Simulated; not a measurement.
# CaGeN₂: where the heat goes in a short trajectory

All numbers below come from an electronic-structure code, DFT PBEsol, scalar-relativistic, plane waves, PAW. The runs took a 420 eV cutoff, a shifted (0.5, 0.5, 0.5 steps) 2×2×2 mesh and Fermi–Dirac smearing (0.1 eV). The mesh is coarse. No spin polarisation.

16 atoms start on the lattice sites below (V = 219.7 Å³, 1.04 times the source cell's; static pressure -6.27 GPa, largest force component 0.02 eV/Å) with velocities drawn for 1200 K; Langevin thermostat aiming at the same temperature, at which the real crystal may have melted, fixed cell, 64 steps of 2 fs.

```
Ca Ge N
1.0
     5.50412    0.00000    0.00000
     0.00000    5.50412    0.00000
     0.00000    0.00000    7.25208
Ca Ge N
4 4 8
Direct
  0.00000 0.00000 0.50000
  0.50000 0.50000 0.00000
  0.50000 0.00000 0.25000
  0.00000 0.50000 0.75000
  0.00000 0.50000 0.25000
  0.50000 0.00000 0.75000
  0.00000 0.00000 0.00000
  0.50000 0.50000 0.50000
  0.25000 0.16997 0.87500
  0.75000 0.66997 0.37500
  0.16997 0.75000 0.12500
  0.66997 0.25000 0.62500
  0.25000 0.33003 0.37500
  0.75000 0.83003 0.87500
  0.33003 0.75000 0.62500
  0.83003 0.25000 0.12500
```

```csv
t (fs),T (K),kinetic energy (meV/atom),potential energy over the first frame (meV/atom),P with the kinetic part (GPa)
0.0,1125,145.4,0.0,-5.14
8.0,811,104.8,30.7,-4.65
16.0,485,62.7,74.5,-4.09
24.0,468,60.6,90.5,-4.10
32.0,502,64.9,100.3,-3.58
40.0,582,75.2,94.0,-3.06
48.0,734,94.9,73.1,-3.36
56.0,733,94.8,80.8,-3.78
64.0,590,76.3,99.1,-4.41
72.0,554,71.6,97.8,-4.86
80.0,676,87.4,83.4,-4.67
88.0,803,103.8,72.4,-4.46
96.0,861,111.3,82.6,-3.60
104.0,776,100.3,92.6,-3.09
112.0,814,105.3,82.5,-3.52
120.0,744,96.2,84.8,-4.05
128.0,723,93.5,89.9,-4.31
```

T counts 3N degrees of freedom. Means over every step of the second half, not only the rows shown: T = 713 K, kinetic energy 92.1 meV/atom, potential energy 86.7 meV/atom, P = -4.11 GPa.

Task: Does the potential energy follow equipartition for harmonic vibrations?

Result: In a harmonic crystal each vibration holds as much potential as kinetic energy on average; T is counted on all 3N degrees of freedom here, and the thermostat also drives the centre of mass, which has no potential energy, so the share is (N − 1)/N of the kinetic energy, 86.4 meV/atom. The run has 86.7, a ratio of 1.00. That is near one, as for a crystal vibrating about its sites. So short a run gives a rough mean. T is still well under the temperature that the thermostat aims for.

Task: Split the rise of pressure into the kinetic part and the rest. Can a thermal Grüneisen parameter be estimated?

Result: The program counts the kinetic part as N k_B T/V = 0.72 GPa. The pressure lies 2.16 GPa over the static one in all, so the forces add 1.44 GPa. For a harmonic mode with ω ∝ V^(−γ) and an amplitude that scales with the cell, the forces add (2γ − 2/3)U/V, which needs no equipartition; when U equals the kinetic energy K, this and the kinetic part 2K/(3V) sum to the Mie–Grüneisen γE_th/V. With U = N × 86.7 meV, γ = 1/3 + V ΔP_forces/(2U) = 1.04, for harmonic vibrations a mean over the modes weighted by their potential energy, for uniform scaling of the cell (in a layered or otherwise anisotropic crystal this differs from γ under hydrostatic pressure). Most solids fall between 1 and 3, and tetrahedral, framework and layered ones often lower; anharmonic motion and pressure swings in a cell of 16 atoms make this value uncertain by tenths or more. The mean pressure differs by 0.9 GPa between the two halves of this window, worth 0.5 in γ, so slow motion isn't averaged out and the value is a rough guess.

Cost: 1 run of about 4.4 core-minutes (earlier runs that led there not counted), on Intel Xeon 6975P-C (Granite Rapids) (shared hosts).